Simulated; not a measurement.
# Calculated ¹¹⁹Sn Mössbauer parameters for AlH3 with Sn replacing Al

Cell: a supercell of AlH3 (space group R-3c) built from a structure deposited in the COD, with all atoms left at the host's positions.

Space group R-3:H (No. 148); a = 8.8618, c = 11.7744 Å, γ = 120.00°.

| site | Wyckoff | site symmetry | x | y | z |
| --- | --- | --- | --- | --- | --- |
| Sn | 3a | -3. | 0.0000 | 0.0000 | 0.0000 |
| Al2 | 9e | -1 | 0.1667 | 0.8333 | 0.3333 |
| Al5 | 3b | -3. | 0.0000 | 0.0000 | 0.5000 |
| Al6 | 9d | -1 | 0.8333 | 0.1667 | 0.1667 |
| H9 | 18f | 1 | 0.9807 | 0.1473 | 0.5833 |
| H10 | 18f | 1 | 0.4807 | 0.6473 | 0.5833 |
| H11 | 18f | 1 | 0.9807 | 0.6473 | 0.5833 |
| H12 | 18f | 1 | 0.8140 | 0.8140 | 0.2500 |

One atom of each set is listed; the run and its k-mesh use a cell of 32 atoms with edges of 6.45, 6.45, 6.45 Å.

Computed with an electronic-structure code: DFT, PBE, plane waves and PAW, scalar-relativistic, 420 eV cutoff, Γ-centred 3×3×3 k-points, Fermi–Dirac smearing 0.01 eV, cell charge +1.

Isomer shifts (against SnO₂) follow from the electron density at the nucleus, δ = α(ρ − ρ₀), with α = 0.099 mm s⁻¹ a₀³ and ρ₀ = 183191.44 a₀⁻³ from a line fitted to 8 measured compounds at this level of theory (rms miss 0.12 mm/s). ΔE_Q = ½eQV_zz(1 + η²/3)^½ with Q = -0.132 b for the 23.9 keV state.

**Question.** Where do the absorption lines lie?

**Answer.** Sn (1 atom a cell): δ = 0.77, |ΔE_Q| = 0.02 mm/s, a single line at 0.77 mm/s.

The defect repeats with the cell of 32 atoms, so it feels its images: sites between two images don't show the values beside a lone defect, and zeros or small values of η there can come from the images' arrangement. A uniform background compensates the cell's charge. Without spin–orbit coupling (the program notes it for Sn) the gradients can shift by some per cent, and by up to a factor of two, as the program warns. The cell keeps the host's lattice, where the PBE pressure is 8 GPa (in a charged cell this depends on the convention for the mean potential). The neighbours have not yet relaxed around the defect (largest force 1.3 eV/Å), so a real crystal will differ.

Cost: the run behind this (32 atoms in its input) took 16 s of wall time on one thread of Arm Neoverse V1. Command: `dft run input.yaml --threads 1 --pin off --max-ram 2560MiB --backend cpu --events-out ev --progress --plain --runs-dir out`. The machine was shared, so the time is rough. The program was a development build.
